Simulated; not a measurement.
LaBi: relaxation of cell and atoms with BLYP

LaBi:

```
CELL_PARAMETERS angstrom
0.00000 3.28250 3.28250
3.28250 0.00000 3.28250
3.28250 3.28250 0.00000
ATOMIC_POSITIONS crystal
Bi 0.50000 0.50000 0.50000
La 0.00000 0.00000 0.00000
```

```yaml
Program: an electronic-structure code
Task: relaxation of cell and atoms
Functional: BLYP
Potentials_or_basis: all-electron LAPW, scalar-relativistic
Basis_error_allowed: 0.001 eV/atom
k_mesh: 7 × 7 × 7
Occupations: fermi-dirac, width 0.05 eV
Spin: no spin polarisation
```

```json
{
  "Relaxed volume": "39.17 Å³/atom",
  "Relaxed cell": "a = 4.803 Å, b = 4.803 Å, c = 4.803 Å, α = 60.00°, β = 60.00°, γ = 60.00°",
  "Space group after relaxing (to 0.05 Å)": "Fm-3m (No. 225)",
  "Energy gained by relaxing": "58.6 meV/atom",
  "Ionic steps": "5",
  "Pressure after relaxing": "0.0 GPa"
}
```

The path:
| step | energy change (eV) | largest force (eV/Å) | volume (Å³) |
| --- | --- | --- | --- |
| 1 | 0.0000 | 0.0000 | 70.74 |
| 2 | -0.1012 | 0.0000 | 81.59 |
| 3 | -0.1169 | 0.0000 | 78.90 |
| 4 | -0.1173 | 0.0000 | 78.34 |
| 5 | -0.1173 | 0.0000 | 78.34 |

Final structure:
```
Bi La
1.0
     0.00000    3.39619    3.39619
     3.39619    0.00000    3.39619
     3.39619    3.39619    0.00000
Bi La
1 1
Direct
  0.50000 0.50000 0.50000
  0.00000 0.00000 0.00000
```

Run time: 19 s on 2 threads of Arm Neoverse V1, on a shared host, peak memory 0.31 GiB.

Caveat: the volume moved by +11 % from the deposited cell, more than functionals usually miss. BLYP gives volumes clearly too large for solids.
